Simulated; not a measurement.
# ScF3, one structure, two calculations

Cell: a measured structure from the Crystallography Open Database (COD), its atoms then relaxed with PBE in this cell.

Space group P6_3/mmc (No. 194); a = 7.8163, c = 8.0229 Å, γ = 120.00°.

| site | Wyckoff | site symmetry | x | y | z |
| --- | --- | --- | --- | --- | --- |
| Sc | 6g | .2/m. | 0.5000 | 0.0000 | 0.0000 |
| F7 | 6h | mm2 | 0.5075 | 0.4925 | 0.2500 |
| F13 | 12k | .m. | 0.4245 | 0.2123 | 0.9915 |

One atom of each set is listed.

First run. Computed with an electronic-structure code: DFT, PBE, plane waves and PAW, scalar-relativistic, 420 eV cutoff, Γ-centred 3×3×3 k-points, Fermi–Dirac smearing 0.02 eV.

```csv
site,V_zz (10²¹ V/m²),η
Sc,0.51,0.23
F7,5.93,0.06
F13,5.52,0.15
```

Second run. The same atoms and settings, except that the gradients are read without the response of the frozen cores to their surroundings (frozen_core: stored), which the first run includes.

Q: Given the first result, estimate the second.

A: 

```tsv
site	V_zz	η	change of V_zz
Sc	0.52	0.23	+0.01
F7	6.08	0.06	+0.15
F13	5.66	0.15	+0.14
```

The largest change of V_zz is on F7, from 5.93 to 6.08. In per cent, |V_zz| changes by +1 on Sc, +2 to +3 on F (all sites that start above 0.5).

Time and hardware: of two timed runs behind this (inputs of 24 atoms), the shorter took 27 s of wall time and the longer 1.8 min, on one thread of Arm Neoverse V2. Launch command: `dft run input.yaml --threads 1 --pin off --max-ram 3072MiB --backend cpu --events-out ev --progress --plain --runs-dir out`. The hosts were shared, so the times are rough. The program was a development build.
